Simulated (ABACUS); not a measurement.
The system is NiS.

```
CELL_PARAMETERS angstrom
3.42500 0.00000 0.00000
-1.71250 2.96614 0.00000
0.00000 0.00000 5.34000
ATOMIC_POSITIONS crystal
Ni 0.00000 0.00000 0.50000
Ni 0.00000 0.00000 0.00000
S 0.66667 0.33333 0.75000
S 0.33333 0.66667 0.25000
```

Program: ABACUS 3.10.1. Alike in all runs: task single point; spin collinear, ferromagnetic start; cell as given; smearing fermi-dirac 0.05 eV.

Question: Order these runs on this cell by their pressure, lowest first.
A. level r2SCAN; potentials or basis SG15 ONCV 1.2 PBE, plane waves; k mesh 6 × 6 × 3; cutoff (eV) 1537; mesh quality coarse
B. level PBEsol; potentials or basis SPMS ONCV 1.0 PBE, plane waves; k mesh 7 × 7 × 4; cutoff (eV) 1333; mesh quality not flagged
C. level LDA; potentials or basis PseudoDojo NC SR 0.4.1 LDA stringent, plane waves; k mesh 7 × 7 × 4; cutoff (eV) 1429; mesh quality not flagged

Answer: C (-12.6 GPa), B (-8.9 GPa), A (-4.1 GPa).

Caveats: some runs use coarse meshes; the potentials were made for another functional, which shifts forces and pressure (some runs).

Timing: 3 timed runs behind this (inputs of 4 atoms) took 48 s to 2.2 min of wall time each, on 4 MPI ranks of Intel Xeon 6975P-C (Granite Rapids) or Intel Xeon Platinum 8259CL (Skylake/Cascade Lake). The hosts were shared with other jobs.
